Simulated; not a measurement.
# LaCo5 (P6/mmm): equation of state

How stiff is LaCo5 in PBE, and what volume does it want? The cell is scaled to several volumes.

All numbers are computed with an electronic-structure code; they aren't measurements. Logs are shortened: lines on timing, memory, paths and dates and some standing lists are left out, and cuts for length are marked.

## (1) The structure

It takes space group P6/mmm (No. 191, hexagonal). Conventional cell: a = 5.109 Å, b = 5.109 Å, c = 3.970 Å, α = 90.00°, β = 90.00°, γ = 120.00°. La (site symmetry 6/mmm) has 18 Co at 2.95 to 3.24 Å as nearest neighbours. Co (site symmetry mmm) is surrounded by 8 Co at 2.47 to 2.55 Å. Co (site symmetry -6m2) has 6 Co at 2.47 Å as nearest neighbours.

## (2) Single point, PBE, collinear spin, ferromagnetic start, 14.06 Å³/atom (volume scaled by 0.94)

The input, input.yaml:

```yaml
crystal:
  lattice:
    - [5.0047054294, 0.0, 0.0]
    - [-2.5023527147, 4.3342020403, 0.0]
    - [0.0, 0.0, 3.8889568516]
  atoms:
    - { symbol: La, position: [0.0, 0.0, 0.0] }
    - { symbol: Co, position: [0.0, 0.5, 0.5], spin: 2.0 }
    - { symbol: Co, position: [0.5, 0.5, 0.5], spin: 2.0 }
    - { symbol: Co, position: [0.5, 0.0, 0.5], spin: 2.0 }
    - { symbol: Co, position: [0.6666666667, 0.3333333333, 0.0], spin: 2.0 }
    - { symbol: Co, position: [0.3333333333, 0.6666666667, 0.0], spin: 2.0 }
hamiltonian:
  xc: pbe
  pseudopotentials: { kind: paw }
magnetization:
  spin_polarized: true
kpoints:
  mp_grid: { grid: [6, 6, 7] }
scf:
  occupations: { method: fermi_dirac, width: 0.05 }
output:
  forces: true
  stress: true
  eigenvalues: true
```

Potentials or basis: built-in PAW.

The run is started by

```
> dft run input.yaml --threads 2 --pin off --max-ram 5120MiB --backend cpu --events-out ev --progress --plain --runs-dir out
```

Log:

```text
Warning: RAYON_NUM_THREADS=2 ignored (pool sized by the plan → 2); use --threads N
Engine: dft, aarch64-unknown-linux-gnu
Pseudopotentials: kind: paw
Pseudopotential: La, paw, valence charge 11, recommended cutoff 420 eV (normal), La.paw
Pseudopotential: Co, paw, valence charge 17, recommended cutoff 420 eV (normal), Co.paw
Functional definition: PBE
  parameter kappa = 0.804
  parameter beta = 0.06672455060314922
  exchange = pbe_x(kappa = kappa, mu = beta*pi^2/3)
  correlation = pbe_c(beta = beta)
Crystal: 6 atoms, lattice volume = 84.357 Å³
Basis set: ecut = 420 eV, 1675 PW (Γ), exchange–correlation on 72×72×54 points (8 copies of the dense FFT grid, shifted against one another)
Bands: 64, of which v1, the nominal top of the filled ones, is band 48 counted from 1 (47 counted from 0)
Symmetry: 24 space group operations
Space group: P6/mmm (ITA 191), of the structure as read, at distance tolerance 4.4e-5 Å
Magnetic group: BNS 191.233 (UNI 1463), of the structure as read, at distance tolerance 4.4e-5 Å
k-points: 28 of 252
Non-local potential: La, projectors of the file, l = 0: 3, l = 1: 2, l = 2: 2, l = 3: 3
Non-local potential: Co, projectors of the file, l = 0: 3, l = 1: 2, l = 2: 3, l = 3: 1
PAW form: soft (Blöchl's): semilocal exchange-correlation on the pseudo side does not see the compensation charge
PAW one-centre angular grid: La, 590 points (default); XC on 64 Gauss nodes
PAW one-centre angular grid: Co, 590 points (default); XC on 64 Gauss nodes
Initial density: superposition of atomic densities (chi_scale 0.1, normalization cell, long waves kept (reshape's long-wave potential 0.00 eV rms))
Starting moments: Σ|m| = 10 μB on 5 of 6 sites
Initial wavefunctions: pseudopotential atomic-orbital guess
Functional: x = pbe(κ = 0.804, μ = 0.2195149727645171), c = pbe(β = 0.06672455060314922)
SCF iter   1: F=—  HF=-31884.083630 eV  |F-HF|=—  |Δ(HF+E_count)|=         —  Δρ=1.05e-1 (↑1.05e-1 ↓9.07e-2)  dr2=2.37e1  dr2_m=2.23e-1  M=8.096 μB ∫|m|=8.986 μB  β_m=0.30  ethr=3.10e-3  ⟨swp⟩=4.5  Hψ=11331  notcnv=0
Mixer restart at iter 1: flushing history
preconditioner: auto → Kerker (q_TF=auto, 2.788 Å⁻¹)  [metal: Δε(μ)=0.003 eV  Ē_g=5.939 eV  σ=0.050 eV  W_gap=0.02  n_scr=26 (ndim 8)  ℏωp=29.7 eV  f_vac=0.000  D(μ)=9.58/eV (n_scr^D=136)]
spin=Collinear: Kerker preconditioning applied to the charge; magnetization (m = ρ↑ − ρ↓) channel mixes plain (no charge-response kernel on spin).
SCF iter   2: F=—  HF=-31876.795880 eV  |F-HF|=—  |Δ(HF+E_count)|=    7.29e0  Δρ=1.76e-2 (↑1.58e-2 ↓1.76e-2)  dr2=6.86e-1  dr2_m=7.93e-2  M=8.060 μB ∫|m|=9.056 μB  β_m=0.31  ethr=3.10e-3  ⟨swp⟩=2.8  Hψ=7570  notcnv=0  defer=259
SCF iter   3: F=—  HF=-31877.791961 eV  |F-HF|=—  |Δ(HF+E_count)|=   9.96e-1  Δρ=1.62e-2 (↑1.08e-2 ↓1.62e-2)  dr2=1.38e-1  dr2_m=6.80e-2  M=7.734 μB ∫|m|=8.865 μB  β_m=0.56  ethr=7.15e-4  ⟨swp⟩=2.2  Hψ=4718  notcnv=0  defer=254
SCF iter   4: F=—  HF=-31879.821842 eV  |F-HF|=—  |Δ(HF+E_count)|=    2.03e0  Δρ=2.67e-2 (↑1.27e-2 ↓2.67e-2)  dr2=8.94e-1  dr2_m=6.27e-2  M=7.232 μB ∫|m|=8.529 μB  β_m=0.35  ethr=1.44e-4  ⟨swp⟩=2.8  Hψ=7087  notcnv=0  defer=253  recentre
SCF iter   5: F=—  HF=-31879.840210 eV  |F-HF|=—  |Δ(HF+E_count)|=   1.84e-2  Δρ=1.06e-2 (↑8.11e-3 ↓1.06e-2)  dr2=1.38e-1  dr2_m=2.90e-2  M=7.344 μB ∫|m|=8.621 μB  β_m=0.49  ethr=1.44e-4  ⟨swp⟩=2.1  Hψ=6825  notcnv=0  defer=253
SCF iter   6: F=—  HF=-31880.888499 eV  |F-HF|=—  |Δ(HF+E_count)|=    1.05e0  Δρ=4.26e-3 (↑2.68e-3 ↓4.26e-3)  dr2=4.81e-2  dr2_m=3.53e-3  M=6.992 μB ∫|m|=8.362 μB  β_m=0.58  ethr=1.43e-4  ⟨swp⟩=3.0  Hψ=7877  notcnv=0  defer=280
SCF iter   7: F=—  HF=-31880.876756 eV  |F-HF|=—  |Δ(HF+E_count)|=   1.17e-2  Δρ=3.44e-3 (↑3.07e-3 ↓3.44e-3)  dr2=6.74e-2  dr2_m=5.91e-4  M=6.991 μB ∫|m|=8.377 μB  β_m=0.72  ethr=5.01e-5  ⟨swp⟩=2.0  Hψ=5343  notcnv=0  defer=280
SCF iter   8: F=—  HF=-31880.895368 eV  |F-HF|=—  |Δ(HF+E_count)|=   1.86e-2  Δρ=1.60e-3 (↑9.03e-4 ↓1.60e-3)  dr2=2.45e-3  dr2_m=1.01e-3  M=6.950 μB ∫|m|=8.387 μB  β_m=0.78  ethr=5.01e-5  ⟨swp⟩=2.0  Hψ=5594  notcnv=0  defer=280
SCF iter   9: F=—  HF=-31880.894056 eV  |F-HF|=—  |Δ(HF+E_count)|=   1.31e-3  Δρ=1.09e-3 (↑1.09e-3 ↓9.40e-4)  dr2=3.58e-3  dr2_m=3.57e-5  M=6.932 μB ∫|m|=8.394 μB  β_m=0.89  ethr=2.55e-6  ⟨swp⟩=2.0  Hψ=5730  notcnv=0  defer=280
SCF iter  10: F=—  HF=-31880.894939 eV  |F-HF|=—  |Δ(HF+E_count)|=   8.83e-4  Δρ=3.84e-4 (↑2.70e-4 ↓3.84e-4)  dr2=3.40e-4  dr2_m=1.33e-5  M=6.935 μB ∫|m|=8.396 μB  β_m=0.94  ethr=2.55e-6  ⟨swp⟩=2.0  Hψ=5302  notcnv=0  defer=280
SCF iter  11: F=—  HF=-31880.895071 eV  |F-HF|=—  |Δ(HF+E_count)|=   1.32e-4  Δρ=2.09e-4 (↑6.14e-5 ↓2.09e-4)  dr2=5.01e-5  dr2_m=5.77e-6  M=6.939 μB ∫|m|=8.398 μB  β_m=0.97  ethr=3.54e-7  ⟨swp⟩=2.0  Hψ=4897  notcnv=0  defer=280
SCF iter  12: F=—  HF=-31880.895080 eV  |F-HF|=—  |Δ(HF+E_count)|=   9.04e-6  Δρ=1.16e-4 (↑1.03e-4 ↓1.16e-4)  dr2=2.50e-5  dr2_m=3.32e-7  M=6.939 μB ∫|m|=8.398 μB  β_m=0.91  ethr=5.22e-8  ⟨swp⟩=2.0  Hψ=5958  notcnv=0  defer=280
SCF iter  13: F=—  HF=-31880.895078 eV  |F-HF|=—  |Δ(HF+E_count)|=   2.04e-6  Δρ=7.26e-5 (↑3.22e-5 ↓7.26e-5)  dr2=6.37e-6  dr2_m=3.67e-7  M=6.940 μB ∫|m|=8.399 μB  β_m=0.82  ethr=2.61e-8  ⟨swp⟩=2.0  Hψ=4714  notcnv=0  defer=280
SCF iter  14: F=—  HF=-31880.895077 eV  |F-HF|=—  |Δ(HF+E_count)|=   2.06e-7  Δρ=3.60e-5 (↑1.19e-5 ↓3.60e-5)  dr2=1.45e-6  dr2_m=1.39e-7  M=6.940 μB ∫|m|=8.399 μB  β_m=0.91  ethr=6.63e-9  ⟨swp⟩=1.7  Hψ=3931  notcnv=0  defer=280
SCF iter  15: F=—  HF=-31880.895077 eV  |F-HF|=—  |Δ(HF+E_count)|=   5.03e-8  Δρ=4.03e-6 (↑2.22e-6 ↓4.03e-6)  dr2=2.59e-8  dr2_m=2.70e-9  M=6.940 μB ∫|m|=8.399 μB  β_m=0.92  ethr=1.51e-9  ⟨swp⟩=2.1  Hψ=4806  notcnv=0  defer=280
SCF iter  16: F=—  HF=-31880.895077 eV  |F-HF|=—  |Δ(HF+E_count)|=   3.22e-9  Δρ=3.66e-6 (↑8.29e-7 ↓3.66e-6)  dr2=1.18e-8  dr2_m=1.69e-9  M=6.940 μB ∫|m|=8.399 μB  β_m=0.96  ethr=2.70e-11  ⟨swp⟩=2.2  Hψ=6156  notcnv=0  defer=280
SCF iter  17: F=-31880.895077 eV  HF=-31880.895077 eV  |F-HF|=4.06e-8  |Δ(HF+E_count)|=   1.96e-9  Δρ=6.86e-6 (↑1.05e-6 ↓6.86e-6)  dr2=4.61e-8  dr2_m=6.91e-9  M=6.940 μB ∫|m|=8.399 μB  ethr=1.23e-11  ⟨swp⟩=7.6  Hψ=11662  notcnv=0
SCF 1 converged in 17 iterations: F = -31880.895077 eV  dr2 = 4.61e-8
SCF converged after 17 iterations
Magnetization: 6.9397 μB (51.4699 up, 44.5301 down)
Absolute magnetization: 8.3996 μB (∫|ρ↑−ρ↓|, with the PAW one-centre terms)
Spin contamination: 0.2747 ħ² per cell (⟨S²⟩ above its minimum at these occupations)
Per-site moments (μB) at R_I (Å): [(-0.1687570713158133, 1.1919055610850169), (1.5164372873294347, 0.9992596642235013), (1.5164372873294345, 0.9992596642235018), (1.5164372873294352, 0.9992596642235015), (1.5457960741530712, 0.9992596642235013), (1.5457960741530712, 0.9992596642235015)]
Free energy (F): -31880.895077 eV
Harris-Foulkes:  -31880.895077 eV  (|F-HF|=4.06e-8)
Internal energy: -31880.811363 eV  (E = F + TS)
E sigma→0 (E₀):  -31880.853220 eV
Entropy (-TS):   -0.083715 eV (-13.952 meV/atom)
Fermi energy:    16.810914 eV
--- Per-component energies (eV) ---
  E_band       = -1348.760024
  E_kinetic    = 2471.234437
  E_local      = -17703.802213  (includes V_loc(G=0)·N_el)
  E_nonlocal   = 2369.719864
  E_hartree    = 7603.680866
  E_xc         = -936.218487
  E_vxc        = -1175.897862  (∫ρ·V_xc dr)
  E_paw        = -12997.793925  (= ΣΔE_a)
  E_vpaw       = -2517.369397  (= ΣTr[D̂ρ^β])
  E_aug_tail   = 0.000381  (compensation charges beyond the density's cutoff)
  E_ewald      = -12687.632285
  E_smearing   = -0.083715  (= −TS)
  E_closure    = -0.000000  (closes the sum)
  Σ components = -31880.895077   (vs F -31880.895077, Δ=0.00e0)
--- Forces (eV/Å), atoms counted from 1 ---
  atom   1  La     0.00000000     0.00000000     0.00000000
  atom   2  Co     0.00000000     0.00000000     0.00000000
  atom   3  Co    -0.00000000     0.00000000    -0.00000000
  atom   4  Co    -0.00000000     0.00000000    -0.00000000
  atom   5  Co    -0.00000000    -0.00000000     0.00000000
  atom   6  Co     0.00000000     0.00000000    -0.00000000
  max |Σ_I F_I| component: 4.63e-18 eV/Å
--- Stress (GPa, compression-positive) ---
        4.740241      -0.000000      -0.000000
        0.000000       4.740241      -0.000000
       -0.000000      -0.000000       6.700016
  P = ⅓ Tr σ = 5.3935 GPa (53.935 kbar)
--- Band table (eV; the first three rows and the last of 56) ---
  k-point 0 ↑: bands = ["-79.1092", "-79.0919", "-79.0255", "-79.0143", "-79.0143", "-42.5968", "-42.5179", "-42.5009", "-42.3878", "-42.3878", "-42.3119", "-42.3119", "-42.2850", "-42.2850", "-42.2546", "-42.2546", "-42.2148", "-42.1827", "-42.1827", "-42.1256", "-14.6642", "1.3223", "1.3223", "1.7639", "9.2255", "11.9658", "12.8632", "12.8632", "12.9175", "12.9175", "13.1945", "13.2882", "13.3345", "13.3345", "13.5636", "14.1030", "14.1030", "14.8167", "14.8167", "14.8754", "14.8754", "14.9802", "15.2335", "15.2341", "15.2341", "15.5732", "15.5732", "16.3523", "16.4826", "16.4826", "17.0837", "17.9090", "17.9090", "18.5060", "18.8389", "19.1490", "19.1490", "20.1331", "20.1767", "20.1767", "20.7026", "20.9240", "21.0107", "21.0107"]
  k-point 1 ↑: bands = ["-79.1069", "-79.0919", "-79.0278", "-79.0143", "-79.0143", "-42.5833", "-42.5714", "-42.4472", "-42.3828", "-42.3828", "-42.3439", "-42.3439", "-42.2597", "-42.2597", "-42.2529", "-42.2529", "-42.2288", "-42.1827", "-42.1827", "-42.1256", "-14.6551", "1.3325", "1.3325", "1.6263", "9.4794", "12.0341", "12.7790", "12.8071", "12.8071", "13.0181", "13.0181", "13.3749", "13.3888", "13.3888", "14.2115", "14.2308", "14.2308", "14.5913", "14.5913", "14.8788", "15.1517", "15.1517", "15.2177", "15.2327", "15.2327", "15.5951", "15.5951", "16.2336", "16.2336", "16.3524", "17.1209", "17.4734", "17.7834", "17.7834", "18.7502", "18.7502", "19.3079", "20.1519", "20.1618", "20.1618", "20.5259", "20.5259", "20.6200", "21.0240"]
  k-point 2 ↑: bands = ["-79.1014", "-79.0918", "-79.0334", "-79.0142", "-79.0142", "-42.6203", "-42.5484", "-42.3979", "-42.3778", "-42.3778", "-42.3695", "-42.3695", "-42.2731", "-42.2731", "-42.2650", "-42.2189", "-42.2189", "-42.1826", "-42.1826", "-42.1256", "-14.6344", "1.3361", "1.3557", "1.3557", "10.1724", "12.1739", "12.3438", "12.6829", "12.6829", "13.3124", "13.3124", "13.5922", "13.5922", "13.7406", "14.3898", "14.3898", "14.4071", "14.4071", "14.6206", "14.9873", "15.1826", "15.2680", "15.2680", "15.4146", "15.4146", "15.6659", "15.6659", "15.7366", "15.7366", "15.8624", "16.3526", "17.2473", "17.4033", "17.4033", "18.0247", "18.0247", "19.7817", "20.1247", "20.1247", "20.1933", "20.3456", "20.3456", "20.3473", "21.6991"]
  k-point 27 ↓: bands = ["-77.2451", "-77.2451", "-77.2010", "-77.2010", "-77.1884", "-40.7096", "-40.7096", "-40.6428", "-40.6073", "-40.6073", "-40.5264", "-40.5036", "-40.5036", "-40.4748", "-40.4727", "-40.4543", "-40.4543", "-40.4310", "-40.4228", "-40.4228", "-14.7263", "1.0027", "1.1574", "1.1574", "12.3087", "12.3087", "13.2532", "13.2532", "14.0569", "14.2917", "14.6338", "14.6338", "14.7433", "14.8709", "14.8709", "15.3902", "15.4142", "15.4142", "15.9083", "15.9083", "16.2158", "16.2756", "16.2756", "16.2955", "16.6196", "17.0155", "17.0518", "17.0518", "17.3361", "17.5478", "17.5478", "18.2186", "18.5378", "18.5378", "19.5559", "19.9012", "19.9012", "20.0385", "20.2107", "20.2665", "20.2665", "20.4850", "21.3990", "21.3990"]
```

It took 18 s on 2 threads of Arm Neoverse V2, shared host; peak memory 0.56 GiB.

What came out:

| Property | Result |
| --- | --- |
| Free energy | -31880.8951 eV |
| Pressure | 5.4 GPa |
| Band gap on the k mesh | none (metal or under the smearing width) |
| Net moment | 6.94 μB per cell |
| Absolute moment | 8.40 μB per cell |
| Site moments | La -0.17; Co +1.52, +1.55 μB |

## (3) Single point, PBE, collinear spin, ferromagnetic start, 14.36 Å³/atom (volume scaled by 0.96)

input.yaml: that of step 2 with these lines changed.

```diff
@@ -2,5 +2,5 @@
   lattice:
-    - [5.0047054294, 0.0, 0.0]
-    - [-2.5023527147, 4.3342020403, 0.0]
-    - [0.0, 0.0, 3.8889568516]
+    - [5.0399509951, 0.0, 0.0]
+    - [-2.5199754976, 4.3647255956, 0.0]
+    - [0.0, 0.0, 3.916344774]
   atoms:
@@ -25 +25,5 @@
   eigenvalues: true
+  write_density: true
+  write_potential: true
+  elf: true
+  volumetric_format: npy
```

Potentials or basis: built-in PAW.

The run is started by

```
> dft run input.yaml --threads 2 --pin off --max-ram 5120MiB --backend cpu --events-out ev --progress --plain --runs-dir out
```

It took 20 s on 2 threads of Arm Neoverse V2, shared host; peak memory 0.57 GiB.

It converged, with:

```
Free energy            : -31880.9374 eV
Pressure               : 2.2 GPa
Band gap on the k mesh : none (metal or under the smearing width)
Net moment             : 7.02 μB per cell
Absolute moment        : 8.54 μB per cell
Site moments           : La -0.18; Co +1.54, +1.56 μB
```

## (4) Single point, PBE, collinear spin, ferromagnetic start, 14.66 Å³/atom (volume scaled by 0.98)

input.yaml: that of step 3 with these lines changed.

```diff
@@ -2,5 +2,5 @@
   lattice:
-    - [5.0399509951, 0.0, 0.0]
-    - [-2.5199754976, 4.3647255956, 0.0]
-    - [0.0, 0.0, 3.916344774]
+    - [5.0747103762, 0.0, 0.0]
+    - [-2.5373551881, 4.3948281026, 0.0]
+    - [0.0, 0.0, 3.9433549019]
   atoms:
@@ -25,5 +25 @@
   eigenvalues: true
-  write_density: true
-  write_potential: true
-  elf: true
-  volumetric_format: npy
```

The run is started by

```
> dft run input.yaml --threads 2 --pin off --max-ram 5120MiB --backend cpu --events-out ev --progress --plain --runs-dir out
```

Wall time 19 s (2 threads of Arm Neoverse V2, shared host); peak memory 0.57 GiB.

Results (log left out):

```yaml
Free_energy: -31880.9457 eV
Pressure: -0.7 GPa
Band_gap_on_the_k_mesh: none (metal or under the smearing width)
Net_moment: 7.07 μB per cell
Absolute_moment: 8.66 μB per cell
Site_moments: La -0.18; Co +1.56, +1.58 μB
```

## (5) Single point, PBE, collinear spin, ferromagnetic start, 14.96 Å³/atom

input.yaml: that of step 4 with these lines changed.

```diff
@@ -2,5 +2,5 @@
   lattice:
-    - [5.0747103762, 0.0, 0.0]
-    - [-2.5373551881, 4.3948281026, 0.0]
-    - [0.0, 0.0, 3.9433549019]
+    - [5.109, 0.0, 0.0]
+    - [-2.5545, 4.4245237879, 0.0]
+    - [0.0, 0.0, 3.97]
   atoms:
```

The run is started by

```
> dft run input.yaml --threads 2 --pin off --max-ram 5120MiB --backend cpu --events-out ev --progress --plain --runs-dir out
```

It took 18 s on 2 threads of Arm Neoverse V2, shared host; peak memory 0.56 GiB.

It converged, with:

```yaml
Free_energy: -31880.9231 eV
Pressure: -3.3 GPa
Band_gap_on_the_k_mesh: none (metal or under the smearing width)
Net_moment: 7.10 μB per cell
Absolute_moment: 8.76 μB per cell
Site_moments: La -0.19; Co +1.57, +1.59 μB
```

## (6) Single point, PBE, collinear spin, ferromagnetic start, 15.26 Å³/atom (volume scaled by 1.02)

input.yaml: that of step 5 with these lines changed.

```diff
@@ -2,5 +2,5 @@
   lattice:
-    - [5.109, 0.0, 0.0]
-    - [-2.5545, 4.4245237879, 0.0]
-    - [0.0, 0.0, 3.97]
+    - [5.1428354231, 0.0, 0.0]
+    - [-2.5714177116, 4.4538261239, 0.0]
+    - [0.0, 0.0, 3.996292157]
   atoms:
```

Potentials or basis: built-in PAW.

The run is started by

```
> dft run input.yaml --threads 2 --pin off --max-ram 5120MiB --backend cpu --events-out ev --progress --plain --runs-dir out
```

It took 18 s on 2 threads of Arm Neoverse V2, shared host; peak memory 0.57 GiB.

The run converged. Its results:

```
Free energy            : -31880.8727 eV
Pressure               : -5.6 GPa
Band gap on the k mesh : none (metal or under the smearing width)
Net moment             : 7.14 μB per cell
Absolute moment        : 8.87 μB per cell
Site moments           : La -0.20; Co +1.59, +1.60 μB
```

## (7) Single point, PBE, collinear spin, ferromagnetic start, 15.56 Å³/atom (volume scaled by 1.04)

input.yaml: that of step 6 with these lines changed.

```diff
@@ -2,5 +2,5 @@
   lattice:
-    - [5.1428354231, 0.0, 0.0]
-    - [-2.5714177116, 4.4538261239, 0.0]
-    - [0.0, 0.0, 3.996292157]
+    - [5.1762313941, 0.0, 0.0]
+    - [-2.5881156971, 4.4827478831, 0.0]
+    - [0.0, 0.0, 4.0222428332]
   atoms:
```

The run is started by

```
> dft run input.yaml --threads 2 --pin off --max-ram 5120MiB --backend cpu --events-out ev --progress --plain --runs-dir out
```

It took 19 s on 2 threads of Arm Neoverse V2, shared host; peak memory 0.57 GiB.

Results (log left out):

- Free energy: -31880.7977 eV
- Pressure: -7.7 GPa
- Band gap on the k mesh: none (metal or under the smearing width)
- Net moment: 7.18 μB per cell
- Absolute moment: 8.98 μB per cell
- Site moments: La -0.20; Co +1.61, +1.62 μB

## (8) Single point, PBE, collinear spin, ferromagnetic start, 15.85 Å³/atom (volume scaled by 1.06)

input.yaml: that of step 7 with these lines changed.

```diff
@@ -2,5 +2,5 @@
   lattice:
-    - [5.1762313941, 0.0, 0.0]
-    - [-2.5881156971, 4.4827478831, 0.0]
-    - [0.0, 0.0, 4.0222428332]
+    - [5.2092019098, 0.0, 0.0]
+    - [-2.6046009549, 4.5113011873, 0.0]
+    - [0.0, 0.0, 4.047862905]
   atoms:
```

The run is started by

```
> dft run input.yaml --threads 2 --pin off --max-ram 5120MiB --backend cpu --events-out ev --progress --plain --runs-dir out
```

Run time: 20 s. Hardware: 2 threads of Arm Neoverse V2, shared host; peak memory 0.58 GiB.

It converged, with:

| Property | Result |
| --- | --- |
| Free energy | -31880.7009 eV |
| Pressure | -9.5 GPa |
| Band gap on the k mesh | none (metal or under the smearing width) |
| Net moment | 7.24 μB per cell |
| Absolute moment | 9.09 μB per cell |
| Site moments | La -0.21; Co +1.62, +1.63 μB |

## (9) Equation of state, PBE, collinear spin, ferromagnetic start

Potentials or basis: built-in PAW.

No new run: the results of the series are fitted here.

What came out:

| Quantity | Value |
| --- | --- |
| Equilibrium volume | 14.58 Å³/atom |
| Bulk modulus at fixed shape and positions | 138 GPa |
| Pressure derivative of the bulk modulus | 4.4 |

Energy against volume, from the lowest point:
| volume (Å³/atom) | energy (meV/atom) |
| --- | --- |
| 14.059 | 8.43 |
| 14.359 | 1.38 |
| 14.658 | 0.00 |
| 14.957 | 3.77 |
| 15.256 | 12.16 |
| 15.555 | 24.67 |
| 15.854 | 40.80 |

Caveat: the cell was scaled at fixed shape and fractional positions, which overstates the stiffness of a crystal with free parameters, most of all of layers and chains.
